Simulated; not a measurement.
Crystal: EuMn2P2.

```
Eu Mn P
1.0
     4.14300    0.00000    0.00000
    -2.07150    3.58794    0.00000
     0.00000    0.00000    7.03400
Eu Mn P
1 2 2
Direct
  0.00000 0.00000 0.00000
  0.66667 0.33333 0.38000
  0.33333 0.66667 0.62000
  0.66667 0.33333 0.74000
  0.33333 0.66667 0.26000
```

- Program: an electronic-structure code
- Task: relaxation of cell and atoms
- Functional: PBEsol
- Potentials or basis: built-in PAW
- Cutoff: 420 eV (not typed: the program's choice for these potentials)
- k mesh: 8 × 8 × 4
- Occupations: fermi-dirac, width 0.05 eV
- Spin: collinear spin, ferromagnetic start
- Starting moments: [7.0, 4.0, 4.0, 0.0, 0.0] μB

At the start: volume 20.91 Å³/atom.

Where does the relaxation end?

It ends after 8 steps and the volume is 16.35 Å³/atom (-21.8 %); space group P-3m1 (No. 164, to 0.05 Å); moment 10.42 μB per cell.

Step by step:
```tsv
step	energy change (eV)	largest force (eV/Å)	volume (Å³)
1	0.0000	1.0381	104.56
2	-1.0740	1.5103	90.57
3	-1.4361	1.6069	78.96
4	-1.6048	0.6563	80.74
5	-1.6452	0.1292	82.99
6	-1.6537	0.0230	81.72
7	-1.6538	0.0038	81.74
8	-1.6489	0.0035	81.74
```

Final structure:
```cif
data_structure
_symmetry_space_group_name_H-M 'P 1'
_symmetry_Int_Tables_number 1
_cell_length_a 3.7456
_cell_length_b 3.7456
_cell_length_c 6.7271
_cell_angle_alpha 90.000
_cell_angle_beta 90.000
_cell_angle_gamma 120.000
_cell_volume 81.74
loop_
_atom_site_label
_atom_site_type_symbol
_atom_site_fract_x
_atom_site_fract_y
_atom_site_fract_z
_atom_site_occupancy
Eu1 Eu 0.00000 0.00000 0.00000 1
Mn1 Mn 0.66667 0.33333 0.38463 1
Mn2 Mn 0.33333 0.66667 0.61537 1
P1 P 0.66667 0.33333 0.71799 1
P2 P 0.33333 0.66667 0.28201 1
```

Caveat: the electronic state changed during the relaxation; the volume moved by over 15 %; the plane-wave basis is chosen anew once the cell has moved, so the energies of steps on either side of that aren't comparable; without U or exact exchange the f levels are misplaced, which can shift volumes; only a ferromagnetic start was run, and an antiferromagnetic order may lie lower in energy; the PAW data sets come from PBE, with cores solved anew for the run's functional, which leaves a small shift of forces and pressure.

Time and hardware: the PBEsol cell relaxation behind this (5 atoms in its input) needed 69 s on 2 threads of Intel Xeon 6975P-C (Granite Rapids), with a peak memory of 0.72 GiB. Command: `dft run input.yaml --threads 2 --pin off --max-ram 5632MiB --backend cpu --events-out ev --progress --plain --runs-dir out`. The host was shared, so the time is rough. The program was a development build.
